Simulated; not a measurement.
## Ti under changes of volume

One of the cells (17.636 Å³/atom); the others are scaled copies at fixed shape and fractional positions:

```
CELL_PARAMETERS angstrom
2.95000 0.00000 0.00000
-1.47500 2.55477 0.00000
0.00000 0.00000 4.68000
ATOMIC_POSITIONS crystal
Ti 0.66667 0.33333 0.75000
Ti 0.33333 0.66667 0.25000
```

```yaml
Program: an electronic-structure code
Functional: r2SCAN
Potentials_or_basis: all-electron LAPW, scalar-relativistic
Cutoff: 220 eV (chosen from the basis error)
Basis_error_allowed: 0.001 eV/atom
k_mesh: 10 × 10 × 6
Occupations: fermi-dirac, width 0.05 eV
Spin: no spin polarisation
```

| volume (Å³/atom) | energy over the lowest point (meV/atom) | pressure (GPa) |
| --- | --- | --- |
| 16.577 | 12.39 | 5.5 |
| 16.930 | 3.27 | 2.8 |
| 17.283 | 0.00 | 0.2 |
| 17.636 | 2.12 | -2.1 |
| 17.988 | 9.10 | -4.2 |
| 18.341 | ? | ? |
| 18.694 | 35.97 | -7.8 |

What does the run at 18.341 Å³/atom give?

Energy over the lowest point 20.53 meV/atom; pressure -6.1 GPa.

Worked out: A Birch-Murnaghan fit of order 3 (a polynomial in V^(-2/3)) to the other rows has its minimum at 17.31 Å³/atom with B0 = V·E''(V) = 118 GPa and B' = 3.6 at fixed shape and positions, which overstates the stiffness. It gives 20.51 meV/atom at 18.341 Å³/atom, against the run's 20.53, and -dE/dV = -6.1 GPa, against -6.1.

Energies are extrapolated to zero smearing.

Run times: 7 timed runs behind this (r2SCAN single point; inputs of 2 atoms) needed 2.7 to 3.1 s of wall time each (median 3 s), on one thread of AMD EPYC 9R45 (Zen 5). Launch command: `dft run input.yaml --threads 1 --pin off --max-ram 3072MiB --backend cpu --events-out ev --progress --plain --runs-dir out`. The hosts were shared with other jobs. The program was a development build.
